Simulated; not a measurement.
# CoCN (R3m): further runs, part 2 of 2

Earlier steps stand in the parts before.

**3. Density of states, PBEsol+U, collinear spin, ferromagnetic start**

input.yaml reads:

```yaml
crystal:
  lattice:
    - [1.40198823, 0.809438282, 3.6070378002]
    - [-1.40198823, 0.809438282, 3.6070378002]
    - [0.0, -1.618876564, 3.6070378002]
  atoms:
    - { symbol: Co, position: [0.002505, 0.002505, 0.002505], spin: 2.0 }
    - { symbol: "N", position: [0.561834, 0.561834, 0.561834] }
    - { symbol: C, position: [0.44487767, 0.44487767, 0.44487767] }
kpoints:
  mp_grid: { grid: [11, 11, 11] }
scf:
  occupations: { method: fermi_dirac, width: 0.05 }
hamiltonian:
  xc: pbesol
  pseudopotentials: { kind: all_electron, lapw: { basis_error: 0.002 } }
  hubbard:
    sites: [{ species: Co, l: d, u_eff: 2 }]
    double_counting: fll
    projectors: ortho-atomic
magnetization:
  spin_polarized: true
output:
  forces: true
  stress: true
  eigenvalues: true
  dos: { projected: false, de: 0.1, e_range: [-20, 10] }
  hubbard: {}
```

Potentials or basis: all-electron LAPW, scalar-relativistic.

Launch:

```console
$ dft run input.yaml --threads 4 --pin off --max-ram 12288MiB --backend cpu --events-out ev --progress --plain --runs-dir out
```

It took 2.6 min on 4 threads of Arm Neoverse V2, shared host; peak memory 1 GiB.

The run converged. Its results:

| Quantity | Value |
| --- | --- |
| Free energy | -40399.3657 eV |
| Pressure | -9.8 GPa |
| Largest force | 0.158 eV/Å |
| Band gap on the k mesh | none (metal or under the smearing width) |
| Net moment | 0.00 μB per cell |
| Absolute moment | 0.00 μB per cell |

Forces on the atoms (eV/Å):
```
Co   0.000  0.000 -0.125
N    0.000  0.000 -0.033
C    0.000  0.000  0.158
```

Stress tensor (GPa, compression positive):
```
 -8.65   0.00   0.00
  0.00  -8.65   0.00
  0.00   0.00 -12.05
```

Levels at points of the mesh, in eV from the Fermi level:
Spin up:
```csv
k point,band 17,band 18,band 19,band 20,band 21,band 22
"(0.00, 0.00, 0.00)",-2.22,-1.90,-1.58,-1.58,6.59,6.59
```
Spin down:
| k point | band 16 | band 17 | band 18 | band 19 | band 20 | band 21 | band 22 | band 23 |
| --- | --- | --- | --- | --- | --- | --- | --- | --- |
| (0.00, 0.00, 0.00) | -2.22 | -2.22 | -1.90 | -1.58 | -1.58 | 6.59 | 6.59 | 10.14 |

States per cell in windows of 0.5 eV (zero at the Fermi level; states under -8 eV left out):
```
from (eV)    up  down
     -8.0  0.25  0.25
     -7.5  0.27  0.27
     -7.0  0.16  0.16
     -6.5  0.66  0.66
     -6.0  0.38  0.38
     -5.5  0.36  0.36
     -5.0  0.43  0.43
     -4.5  0.21  0.21
     -4.0  0.14  0.14
     -3.5  0.32  0.32
     -3.0  0.51  0.51
     -2.5  0.82  0.82
     -2.0  0.80  0.80
     -1.5  0.49  0.49
     -1.0  0.67  0.67
     -0.5  0.32  0.32
      0.0  0.37  0.37
      0.5  0.53  0.53
      1.0  0.08  0.08
      1.5  0.01  0.01
      2.0  0.23  0.23
      2.5  0.32  0.32
      3.0  0.34  0.34
      3.5  0.21  0.21
      4.0  0.20  0.20
      4.5  0.24  0.24
      5.0  0.20  0.20
      5.5  0.17  0.17
      6.0  0.08  0.08
      6.5  0.00  0.00
      7.0  0.00  0.00
      7.5  0.01  0.01
```

Caveat: the magnetic state may not be the lowest; the starting moments collapsed, and a magnetic state may lie lower; the starting moments weren't kept. The state reached can hang on the start; a lower one may exist.

**4. Density of states, PBEsol+U, collinear spin, ferromagnetic start**

input.yaml: that of step 3 with these lines changed.

```diff
@@ -17,3 +17,3 @@
   hubbard:
-    sites: [{ species: Co, l: d, u_eff: 2 }]
+    sites: [{ species: Co, l: d, u_eff: 6 }]
     double_counting: fll
```

Launch:

```console
$ dft run input.yaml --threads 4 --pin off --max-ram 12288MiB --backend cpu --events-out ev --progress --plain --runs-dir out
```

Run time: 4.9 min. Hardware: 4 threads of Arm Neoverse V2, shared host; peak memory 3.7 GiB.

Results (log left out):

```yaml
Free_energy: -40396.8335 eV
Pressure: 19.3 GPa
Largest_force: 5.573 eV/Å
Band_gap_on_the_k_mesh: 0.16 eV, indirect (least direct gap 0.36 eV)
Net_moment: 1.99 μB per cell
Absolute_moment: 2.01 μB per cell
Site_moments: Co +1.58; N +0.09; C +0.04 μB
```

Forces on the atoms (eV/Å):
```
Co   0.000  0.000 -0.692
N    0.000  0.000 -4.882
C    0.000  0.000  5.573
```

Stress tensor (GPa, compression positive):
```
26.76  0.00  0.00
 0.00 26.76  0.00
 0.00  0.00  4.50
```

Levels at points of the mesh, in eV from the valence-band top:
Spin up:
| k point | band 17 | band 18 | band 19 | band 20 | band 21 | band 22 | band 23 | band 24 |
| --- | --- | --- | --- | --- | --- | --- | --- | --- |
| (0.00, 0.00, 0.00) | -3.75 | -3.74 | -2.43 | -2.43 | 5.96 | 5.96 | 10.16 | 10.81 |
Spin down:
```
           k point  band 16  band 17  band 18  band 19  band 20  band 21
(0.00, 0.00, 0.00)    -2.56    -2.25    -2.25     0.27     0.27     7.88
```

States per cell in windows of 0.5 eV (zero at the valence-band top; states under -8 eV left out):
| from (eV) | up | down |
| --- | --- | --- |
| -8.0 | 0.35 | 0.25 |
| -7.5 | 0.40 | 0.25 |
| -7.0 | 0.50 | 0.18 |
| -6.5 | 0.63 | 0.25 |
| -6.0 | 0.49 | 0.44 |
| -5.5 | 0.21 | 0.50 |
| -5.0 | 0.75 | 0.41 |
| -4.5 | 0.76 | 0.33 |
| -4.0 | 0.97 | 0.45 |
| -3.5 | 0.36 | 0.66 |
| -3.0 | 0.34 | 0.61 |
| -2.5 | 0.40 | 0.68 |
| -2.0 | 0.26 | 0.48 |
| -1.5 | 0.33 | 0.41 |
| -1.0 | 0.48 | 0.00 |
| -0.5 | 0.25 | 0.00 |
| 0.0 | 0.01 | 0.25 |
| 0.5 | 0.09 | 0.59 |
| 1.0 | 0.16 | 0.41 |
| 1.5 | 0.24 | 0.32 |
| 2.0 | 0.26 | 0.21 |
| 2.5 | 0.20 | 0.13 |
| 3.0 | 0.19 | 0.08 |
| 3.5 | 0.19 | 0.01 |
| 4.0 | 0.21 | 0.01 |
| 4.5 | 0.22 | 0.38 |
| 5.0 | 0.17 | 0.54 |
| 5.5 | 0.06 | 0.37 |
| 6.0 | 0.00 | 0.30 |
| 6.5 | 0.00 | 0.21 |
| 7.0 | 0.00 | 0.16 |
| 7.5 | 0.01 | 0.03 |

Caveat: the magnetic state may not be the lowest; an odd mesh through Γ misses points on the zone boundary, where band edges often lie; a cell with one magnetic atom can't hold antiferromagnetic order, which such compounds often take; forces of over 1 eV/Å show positions far from the minimum, so gaps and moduli don't describe the material at rest.

**5. Density of states, PBEsol+U, collinear spin, ferromagnetic start**

input.yaml: that of step 4 with these lines changed.

```diff
@@ -17,3 +17,3 @@
   hubbard:
-    sites: [{ species: Co, l: d, u_eff: 6 }]
+    sites: [{ species: Co, l: d, u_eff: 8 }]
     double_counting: fll
```

Potentials or basis: all-electron LAPW, scalar-relativistic.

Launch:

```console
$ dft run input.yaml --threads 4 --pin off --max-ram 12288MiB --backend cpu --events-out ev --progress --plain --runs-dir out
```

The log of the run:

```text
Warning: RAYON_NUM_THREADS=4 ignored (pool sized by the plan → 4); use --threads N
Co: projections on atomic orbitals take those of the free atom 1s2 2s2 2p6 3s2 3p6 3d7 4s2, of charge +0.00 (hamiltonian.pseudopotentials.projection_atoms)
N: projections on atomic orbitals take those of the free atom 1s2 2s2 2p3, of charge +0.00 (hamiltonian.pseudopotentials.projection_atoms)
C: projections on atomic orbitals take those of the free atom 1s2 2s2 2p2, of charge +0.00 (hamiltonian.pseudopotentials.projection_atoms)
LAPW: plane waves up to 13.002 Å⁻¹, error target 2.0e-3 eV per atom; small_component_spin mean_spin; C in spheres of 0.614 Å, 6 of its electrons in bands, Dirac shells []; N in spheres of 0.652 Å, 7 of its electrons in bands, Dirac shells []; Co in spheres of 0.867 Å, 25 of its electrons in bands, Dirac shells [] (how accurate: hamiltonian.pseudopotentials.lapw.basis_error, Limitations)
[... 109 lines left out ...]
  k-point 1 ↑: bands = ["-875.4323", "-746.7711", "-746.7711", "-746.4039", "-361.4637", "-251.1623", "-80.7637", "-44.4653", "-44.4604", "-43.7337", "-5.4670", "4.1714", "5.1096", "7.3972", "7.5140", "9.1249", "9.2785", "9.5851", "11.4237", "11.5654", "19.2128", "19.4363", "24.2161", "25.2034"]
  k-point 2 ↑: bands = ["-875.4323", "-746.7711", "-746.7711", "-746.4039", "-361.4638", "-251.1624", "-80.7618", "-44.4823", "-44.4646", "-43.7313", "-5.1587", "3.9603", "5.2120", "7.5549", "7.6143", "8.4163", "8.9264", "9.9318", "11.5430", "12.0202", "18.0850", "18.7154", "24.8062", "26.2192"]
  k-point 145 ↓: bands = ["-874.4556", "-745.9525", "-745.9525", "-745.8115", "-361.3834", "-251.1297", "-78.7157", "-42.2702", "-42.2649", "-42.1214", "-4.7964", "1.4801", "9.6746", "9.8070", "9.9840", "10.1455", "11.0086", "11.0112", "17.5719", "17.9735", "19.5428", "19.6808", "21.5912", "26.1864"]
Occupation matrices written to <dir>
--- Occupation matrices: 1 shell (run DFT+U table (ortho-atomic); ε = 1.71e-2) ---
  Co0 d_3D: site group C3v (3m)
  Co0 d_3D up     Tr n = 4.6857  λ = 0.872 0.872 0.979 0.979 0.984  [2× xz 0.45 (Eg 0.91) E(1.00) | 3× z2 0.33 (T2g 0.94) E(0.67)]
  Co0 d_3D dn     Tr n = 2.9873  λ = 0.113 0.113 0.901 0.901 0.959  [2× x2-y2 0.25 (Eg 0.97) E(1.00) | 2× xz 0.25 (T2g 0.97) E(1.00) | z2 1.00 (T2g 1.00) A1(1.00)]
  Tr n, λ and their labels are of the run-group-symmetrised matrices; stabiliser: 6 of 12 elements of G0×{1,Θ} (closed), max defect 2.9e-15 at τ = 3.6e-3
```

Wall time 4.6 min (4 threads of Arm Neoverse V2, shared host); peak memory 3.5 GiB.

Results:

| Item | Value |
| --- | --- |
| Free energy | -40396.0728 eV |
| Pressure | 25.6 GPa |
| Largest force | 6.870 eV/Å |
| Band gap on the k mesh | 0.15 eV, indirect (least direct gap 0.23 eV) |
| Net moment | 2.00 μB per cell |
| Absolute moment | 2.02 μB per cell |
| Site moments | Co +1.60; N +0.07; C +0.03 μB |

Forces in eV/Å, atoms in the order of the input:
```
Co   0.000  0.000 -0.617
N    0.000  0.000 -6.253
C    0.000  0.000  6.870
```

States per cell in windows of 0.5 eV (zero at the valence-band top; states under -8 eV left out):
```
from (eV)    up  down
     -8.0  0.39  0.24
     -7.5  0.36  0.25
     -7.0  0.54  0.23
     -6.5  0.76  0.18
     -6.0  0.37  0.41
     -5.5  0.53  0.39
     -5.0  0.63  0.54
     -4.5  1.04  0.42
     -4.0  0.57  0.74
     -3.5  0.32  0.62
     -3.0  0.28  0.67
     -2.5  0.36  0.57
     -2.0  0.26  0.47
     -1.5  0.28  0.26
     -1.0  0.46  0.00
     -0.5  0.35  0.00
      0.0  0.00  0.01
      0.5  0.06  0.38
      1.0  0.14  0.41
      1.5  0.21  0.41
      2.0  0.27  0.34
      2.5  0.20  0.21
      3.0  0.19  0.13
      3.5  0.19  0.08
      4.0  0.20  0.03
      4.5  0.23  0.00
      5.0  0.18  0.00
      5.5  0.13  0.10
      6.0  0.00  0.55
      6.5  0.00  0.57
      7.0  0.00  0.39
      7.5  0.01  0.25
```

Caveat: the magnetic state may not be the lowest; an odd mesh through Γ misses points on the zone boundary, where band edges often lie; a cell with one magnetic atom can't hold antiferromagnetic order, which such compounds often take; forces of over 1 eV/Å show positions far from the minimum, so gaps and moduli don't describe the material at rest. The state reached can hang on the start; a lower one may exist.
